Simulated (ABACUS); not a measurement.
ZnS (Wurtzite-4H): equation of state with BLYP

ZnS (Wurtzite-4H):

```xyz
8
Lattice="3.8227 0.0000 0.0000 -1.9114 3.3106 0.0000 0.0000 0.0000 12.5200" Properties=species:S:1:pos:R:3 pbc="T T T"
Zn    1.9114    1.1035    9.3900
Zn    0.0000    2.2070    3.1300
Zn    0.0000    0.0000    6.2600
Zn    0.0000    0.0000    0.0000
S     1.9114    1.1035   11.7375
S     0.0000    2.2070    5.4775
S     0.0000    0.0000    8.6075
S     0.0000    0.0000    2.3475
```

```
Program                                       : ABACUS 3.10.1
Task                                          : equation of state
Functional                                    : BLYP
Potentials or basis                           : SG15 ONCV 1.2 PBE
Cutoff                                        : 1361 eV
Density cutoff                                : 5442 eV
Basis                                         : DZP LCAO (the cutoffs set its grid)
k mesh                                        : 6 × 6 × 2
Occupations                                   : fermi-dirac, width 0.05 eV
Spin                                          : no spin polarisation
Radial cutoff of the potentials (pseudo_rcut) : 7 bohr
Orbital files                                 : Zn Zn_confined-atom_7au_3s2p2d1f.orb, S S_confined-atom_7au_2s2p1d.orb
SCF threshold on the density                  : 1e-07
Max SCF steps                                 : 100
Eigensolver                                   : genelpa
Mixing                                        : broyden
Mixing share                                  : 0.7
Symmetry key                                  : 1
Bands                                         : 63
```

```
Equilibrium volume                        : 21.46 Å³/atom (rough: see the caveat)
Bulk modulus at fixed shape and positions : 61 GPa (rough)
```

Energy against volume, from the lowest point:
```
volume (Å³/atom)  energy (meV/atom)
          18.617              91.12
          19.409              42.88
          20.202              13.69
          20.994               0.00
```

All runs of the series together: 69 s on 4 threads of Intel(R) Xeon(R) Platinum 8259CL CPU @ 2.50GHz (Skylake/Cascade Lake), with other jobs on the host.

Caveat: the atomic orbitals were generated for these runs and aren't a published set; the minimum lies near or beyond the end of the volumes run; the cell was scaled at fixed shape and fractional positions, which overstates the stiffness of a crystal with free parameters, most of all of layers and chains; the potentials were made for another functional, which shifts forces and pressure; the basis of atomic orbitals isn't converged, which shifts pressures, moduli and gaps.
